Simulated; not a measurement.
Density of states of KCrSe2 (R-3m, a = 3.834 Å, b = 3.834 Å, c = 22.165 Å, α = 90.00°, β = 90.00°, γ = 120.00°), in states per eV and primitive cell, averaged over bins of 0.3 eV. Computed with DFT r2SCAN, scalar-relativistic, plane waves, PAW.

Plane waves to 500 eV, a k mesh through Γ of 9×9×9 on the computed 4-atom cell and Gaussian smearing (0.02 eV); collinear spin from starting moments 0 3.31 -0.12 -0.12 μB.

The cell is relaxed at this level. The states (both spins) are summed by tetrahedra on a 14×14×14 mesh at the self-consistent density. Energies are bin centres; the table starts no lower than −8 eV and ends at 6 eV, or lower where the solved bands end.

The gap is 1.26 eV at this level, with the zero inside it.

```
E − E_F (eV) total Se 4p up Se 4p down Cr 3d up Cr 3d down K 4s up K 4s down Cr 4s up
       -5.50   0.36      0.24        0.00      0.07        0.00     0.00       0.00      0.05
       -5.20   0.96      0.52        0.14      0.14        0.01     0.01       0.00      0.10
       -4.90   1.87      0.73        0.60      0.20        0.05     0.02       0.01      0.11
       -4.60   2.84      1.17        0.87      0.41        0.06     0.03       0.02      0.06
       -4.30   5.41      1.74        2.68      0.41        0.17     0.03       0.06      0.03
       -4.00   1.55      0.37        0.79      0.22        0.08     0.01       0.02      0.01
       -3.70   1.80      0.71        0.48      0.45        0.07     0.01       0.01      0.03
       -3.40   3.27      1.26        0.60      1.22        0.08     0.01       0.01      0.03
       -3.10   3.75      1.39        1.00      1.08        0.14     0.01       0.03      0.01
       -2.80   5.32      1.08        2.52      0.93        0.63     0.01       0.02      0.01
       -2.50   4.22      0.96        1.94      0.80        0.40     0.01       0.01      0.01
       -2.20   4.10      0.80        1.60      1.31        0.25     0.01       0.01      0.03
       -1.90   5.23      0.82        1.16      2.90        0.13     0.02       0.02      0.06
       -1.60   3.82      1.09        1.07      1.40        0.07     0.04       0.02      0.02
       -1.30   3.21      1.23        0.84      0.92        0.03     0.05       0.02      0.00
       -1.00   1.73      0.93        0.35      0.37        0.01     0.01       0.00      0.00
       -0.70   0.57      0.47        0.02      0.06        0.00     0.00       0.00      0.00
       -0.40   0.00      0.00        0.00      0.00        0.00     0.00       0.00      0.00
       -0.10   0.00      0.00        0.00      0.00        0.00     0.00       0.00      0.00
        0.20   0.00      0.00        0.00      0.00        0.00     0.00       0.00      0.00
        0.50   0.00      0.00        0.00      0.00        0.00     0.00       0.00      0.00
        0.80   0.91      0.29        0.00      0.48        0.00     0.05       0.00      0.00
        1.10   2.55      0.97        0.00      1.31        0.00     0.05       0.00      0.00
        1.40   2.55      1.06        0.01      1.12        0.16     0.01       0.01      0.00
        1.70   2.02      0.46        0.04      0.36        0.98     0.00       0.02      0.00
        2.00   2.18      0.00        0.09      0.00        1.91     0.00       0.03      0.00
        2.30   3.20      0.00        0.26      0.00        2.58     0.00       0.15      0.00
        2.60   3.65      0.00        0.29      0.00        3.02     0.00       0.08      0.00
        2.90   4.25      0.00        0.69      0.00        3.19     0.02       0.06      0.00
        3.20   2.16      0.01        0.42      0.00        1.49     0.04       0.03      0.00
        3.50   0.54      0.03        0.03      0.00        0.04     0.13       0.04      0.01
        3.80   1.28      0.08        0.04      0.01        0.03     0.31       0.07      0.01
        4.10   2.28      0.07        0.08      0.01        0.11     0.30       0.28      0.02
        4.40   1.89      0.03        0.09      0.00        0.11     0.16       0.28      0.05
        4.70   1.80      0.04        0.03      0.01        0.05     0.18       0.17      0.09
        5.00   3.55      0.10        0.04      0.01        0.04     0.23       0.24      0.20
        5.30   2.14      0.06        0.03      0.01        0.03     0.07       0.12      0.12
        5.60   2.03      0.09        0.04      0.00        0.03     0.08       0.08      0.23
```

The columns after the total are the main Löwdin projections on the occupied valence shells of the potentials; 4 others are left out. The rest of the total lies in those, in shells that are empty in the free atom, which aren't projected, and between the atoms.

The state reached may not be the lowest one. The cell holds one magnetic atom, so it can only be ferromagnetic; an antiferromagnetic order may lie lower.

Only this magnetic start was tried.

Cost: 4 timed runs behind this needed 10 s to 2.9 min of wall time each, on one thread (processor not recorded). The program was a development build.
